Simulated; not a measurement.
BaPbO3:

```
Pb Ba O
1.0
     4.36222    0.00000    0.00000
     0.00000    4.36222    0.00000
     0.00000    0.00000    4.36222
Pb Ba O
1 1 3
Direct
  0.00000 0.00000 0.00000
  0.50000 0.50000 0.50000
  0.50000 0.00000 0.00000
  0.00000 0.00000 0.50000
  0.00000 0.50000 0.00000
```

The cell comes from a database or a generator and needn't be the stable form of this composition.

- Program: an electronic-structure code
- Task: relaxation of cell and atoms
- Functional: PBEsol
- Dispersion: D3(BJ)-ATM
- Potentials or basis: built-in PAW
- Cutoff: 420 eV (not typed: the program's choice for these potentials)
- k mesh: 6 × 6 × 6
- Occupations: fermi-dirac, width 0.05 eV
- Spin: no spin polarisation

At the start: volume 16.60 Å³/atom.

**Question.** Where does the relaxation end?

**Answer.** It ends after 7 steps and the volume is 15.40 Å³/atom (-7.3 %); space group Pm-3m (No. 221, to 0.05 Å).

The path:
```
step  energy change (eV)  largest force (eV/Å)  volume (Å³)
   1              0.0000                0.0000        83.01
   2             -0.1536                0.0000        75.29
   3             -0.1646                0.0000        77.49
   4             -0.1661                0.0000        77.18
   5             -0.1538                0.0000        77.18
   6             -0.1546                0.0000        76.98
   7             -0.1541                0.0000        76.98
```

Final structure:
```yaml
crystal:
  lattice:
    - [4.25403, 0.00000, 0.00000]
    - [0.00000, 4.25403, 0.00000]
    - [0.00000, 0.00000, 4.25403]
  atoms:
    - { symbol: Pb, position: [0.00000, 0.00000, 0.00000] }
    - { symbol: Ba, position: [0.50000, 0.50000, 0.50000] }
    - { symbol: O, position: [0.50000, 0.00000, 0.00000] }
    - { symbol: O, position: [0.00000, 0.00000, 0.50000] }
    - { symbol: O, position: [0.00000, 0.50000, 0.00000] }
```

Caveat: the plane-wave basis is chosen anew once the cell has moved, so the energies of steps on either side of that aren't comparable; the pressure holds a Pulay correction of +0.5 GPa for the finite cutoff; pairwise dispersion overbinds metals, which lowers pressure and volume; the PAW data sets come from PBE, with cores solved anew for the run's functional, which leaves a small shift of forces and pressure.

Time and hardware: the run behind this (5 atoms in its input) took 5 s on 2 threads of AMD EPYC 9R45 (Zen 5), with a peak memory of 0.47 GiB. Command: `dft run input.yaml --threads 2 --pin off --max-ram 5632MiB --backend cpu --events-out ev --progress --plain --runs-dir out`. The host was shared, so the time is rough. The program was a development build.
